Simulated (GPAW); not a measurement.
Runs of GPAW 26.7.0 on Pb. Symmetry: Fm-3m, No. 225, cubic system. The conventional cell has a = 4.950 Å, b = 4.950 Å, c = 4.950 Å, α = 90.00°, β = 90.00°, γ = 90.00°. Pb (site symmetry m-3m) has 12 Pb at 3.50 Å as nearest neighbours. 

| task | level | potentials or basis | cell | optimizer | fmax | max steps | convergence | gap on the mesh (eV) | pressure (GPa) | V0 of scaled cells (Å³/atom) | B0 (GPa) |
| --- | --- | --- | --- | --- | --- | --- | --- | --- | --- | --- | --- |
| relaxation of cell and atoms | PBEsol+D3(BJ) | PAW data sets generated in the run's folder for this functional, pw | relaxed | BFGS | 0.02 eV/Å | 100 | density=1e-05 forces=0.0001 | none | 0.0 | - | - |
| equation of state | vdW-DF-cx | GPAW PAW data sets (gpaw-data 1.2.1), pw | as given | - | - | - | - | - | - | 30.23 | 49 |
| equation of state | revPBE+D3(BJ) | the program's PAW data sets (release 1.2.1) made for this functional, pw | as given | - | - | - | - | - | - | (a) | 49 |
| relaxation of cell and atoms | RPBE+D4 | the program's PAW data sets (release 1.2.1) made for this functional, pw | relaxed | BFGS | 0.05 eV/Å | 60 | density=1e-05 forces=0.0001 | none | 0.0 | - | - |

Alike in all rows: no spin polarisation; k mesh 9 × 9 × 9; cutoff (eV) 600; smearing fermi-dirac 0.05 eV.

Estimate the missing entries.

(a) 29.78.

Caveats: the real-space grid changes only in steps as the cell moves (some runs); pairwise dispersion overbinds metals, which lowers pressure and volume (some runs); the PAW data sets were made with another functional, which shifts forces and pressure a little (some runs); the relaxation stopped at its first step, so nothing moved (some runs).

A k mesh can miss the band edges, and the runs leave out spin-orbit coupling on Pb.

A gap of «none» marks a metal or a gap under the smearing width.

Runs at the PBE level aren't shown here.

Wall-clock times: RPBE+D4 cell relaxation, 7.9 s; PBEsol+D3(BJ) cell relaxation, 31 s; revPBE+D3(BJ) equation of state, 44 s; vdW-DF-cx equation of state, 49 s. They ran on one thread of Arm Neoverse V1 or Arm Neoverse V2. The times give a sense of scale, and aren't a controlled comparison. The hosts were shared with other jobs, which can slow a run.
